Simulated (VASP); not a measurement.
# BeTe: convergence, self-consistent run

BeTe, P1 (no. 1), 2 atoms in the cell. PBE; PAW potentials Te, Be (PBE set). VASP 6.6.1. The atoms are moved at random off their ideal places.

Wanted: energy within 1 meV/atom; forces within 0.005 eV/Å; pressure within 0.1 GPa.

POSCAR:
```
BeTe
1.0
    0.0000000000      2.7700000000      2.7700000000
    2.7700000000      0.0000000000      2.7700000000
    2.7700000000      2.7700000000      0.0000000000
Te Be
1 1
Direct
    0.7466390000      0.7518100000      0.7455460000
    0.0051410000      0.0018870000     -0.0073730000
```

## One numerical tag moved

| One numerical tag moved | Energy less reference (meV/atom) | Forces, largest deviation (eV/Å) | Pressure (GPa) | SCF iterations |
|---|---|---|---|---|
| default | 0.0 | 0.0000 | 4.49 | 13 |
| NDAV = 8 | 0.0 | 0.0000 | 4.49 | 13 |
| LMAXPAW = -1 | -9.4 | 0.0009 | 4.14 | 13 |
| EBREAK = 1e-10 | 0.0 | 0.0000 | 4.49 | 13 |
| DEPER = 0.6 | 0.0 | 0.0000 | 4.49 | 13 |
| LMAXPAW = 0 | 0.3 | 0.0004 | 4.50 | 13 |
| LASYNC = T | 0.0 | 0.0000 | 4.49 | 13 |
| RANDOM_GENERATOR = pcg_32 | 0.0 | 0.0000 | 4.49 | 13 |
| NBLK = 64 | 0.0 | 0.0000 | 4.49 | 13 |

Chosen: default.

## The input

INCAR:
```
PREC     = Accurate       # precision mode
ENCUT    = 520            # plane-wave cutoff, eV
EDIFF    = 1E-7           # SCF threshold, eV
ISMEAR   = 0              # smearing method
SIGMA    = 0.02           # smearing width, eV
LREAL    = False          # projectors in reciprocal space
LASPH    = True           # aspherical terms in the spheres
ALGO     = Normal         # electronic algorithm
NELM     = 100            # most SCF steps
ISIF     = 2              # what is computed and relaxed
LWAVE    = False          # write WAVECAR
LCHARG   = False          # write CHGCAR
```

KPOINTS:
```
k-points
0
Gamma
  7 7 7
```

Commands:
```
cat potpaw_PBE.64/Te/POTCAR potpaw_PBE.64/Be/POTCAR > POTCAR
mpirun -np 1 vasp_std > vasp.out
```

The chosen input took VASP 6.6.1 32 s on 1 core (Intel Xeon 6975P-C (Granite Rapids)), a shared host.

## An input that fails: LMAXPAW = -1 without LASPH

It runs to its end, but against the unchanged starting input it is off by 9.4 meV/atom in the energy, 0.0009 eV/Å in the forces, 0.36 GPa in the pressure.

Changes against the starting input:
```
- LASPH = True
+ LASPH = False
+ LMAXPAW = -1
```
